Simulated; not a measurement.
An 8-atom cell of LuBi2O4Cl started from a crystallographic database, relaxed with r2SCAN+rVV10. The symmetry is P4/mmm (No. 123, tetragonal); conventional cell a = 3.817 Å, c = 8.844 Å, 16.11 Å³ an atom. Lu has 8 O at 2.33 Å; Bi has 4 O at 2.21 Å and 4 Cl at 3.33 Å; Cl has 8 Bi at 3.33 Å; O has 2 Bi at 2.21 Å and 2 Lu at 2.33 Å.

```
CELL_PARAMETERS angstrom
3.81737 0.00000 0.00000
0.00000 3.81737 0.00000
0.00000 0.00000 8.84354
ATOMIC_POSITIONS crystal
Lu 0.00000 0.00000 0.00000
Bi 0.50000 0.50000 0.72140
Bi 0.50000 0.50000 0.27860
Cl 0.00000 0.00000 0.50000
O 0.50000 0.00000 0.84844
O 0.00000 0.50000 0.84844
O 0.50000 0.00000 0.15156
O 0.00000 0.50000 0.15156
```

4 runs of a PAW code on this cell differ in the functional (and in the settings that go with it). Levels are in eV from each run's valence top; v1 is the last filled band, c1 the first empty one.

Run A, mean stress +0.9 GPa (compression positive):
```
point     v2     v1    c1    c2
    Γ  -1.06  -0.27  2.45  5.26
    X  -0.42  -0.35  4.24  6.28
    M  -0.84  -0.36  5.13  5.13
    Z  -1.07  -0.76  3.03  4.55
```

Run B, mean stress +1.4 GPa (compression positive):
```
point     v2     v1    c1    c2
    Γ  -0.76  -0.26  1.79  4.47
    X  -0.48  -0.45  3.54  5.39
    M  -0.82   0.00  4.37  4.37
    Z  -0.76  -0.64  2.37  3.77
```

Run C, mean stress +5.2 GPa (compression positive):
```
point     v2     v1    c1    c2
    Γ  -0.77  -0.31  1.32  3.98
    X  -0.50  -0.49  3.02  4.87
    M  -0.83   0.00  3.88  3.88
    Z  -0.78  -0.68  1.85  3.36
```

Run D, mean stress +0.9 GPa (compression positive):
```
point     v2     v1    c1    c2
    Γ  -1.09  -0.27  3.14  5.98
    X  -0.43  -0.35  4.94  7.02
    M  -0.86  -0.38  5.85  5.85
    Z  -1.09  -0.78  3.73  5.26
```

Problem. Match the runs to PBE, r2SCAN, HSE06, PBE0.

Solution. A is HSE06, B is r2SCAN, C is PBE, D is PBE0. In order of the gap: PBE 1.32, r2SCAN 1.79, HSE06 2.45, PBE0 3.14 eV.

Spin-unpolarised throughout; all numbers are computed.

Spin-orbit coupling is left out; in compounds of Pb, Bi, Tl or Hg it can lower a gap by up to about 1 eV, split its edges or invert the bands.

The stress of a hybrid is loosely converged in these runs.

The meshes of the hybrids are coarse, so their gaps aren't converged to the digits shown.

Cost: 6 timed runs behind this (inputs of 8 atoms) took 11 to 77 s of wall time each (median 31 s), on 2 threads of AMD EPYC 7R13 (Zen 3), plus one NVIDIA H100 GPU for 2 of the runs. Of these: PBE band structure, 11 s on 2 threads; r2SCAN single point, 14 s on 2 threads; HSE06 single point, 33 s on one NVIDIA H100 GPU, with 2 threads; PBE0 single point, 76 s on one NVIDIA H100 GPU, with 2 threads; r2SCAN+rVV10 relaxation, 77 s on 2 threads. Launch command of the longest: `dft run input.yaml --threads 2 --pin off --max-ram 20275MiB --backend cpu --events-out ev --progress --plain --runs-dir out`. This isn't a like-for-like benchmark. The hosts were shared, so the times are rough. The program was a development build.
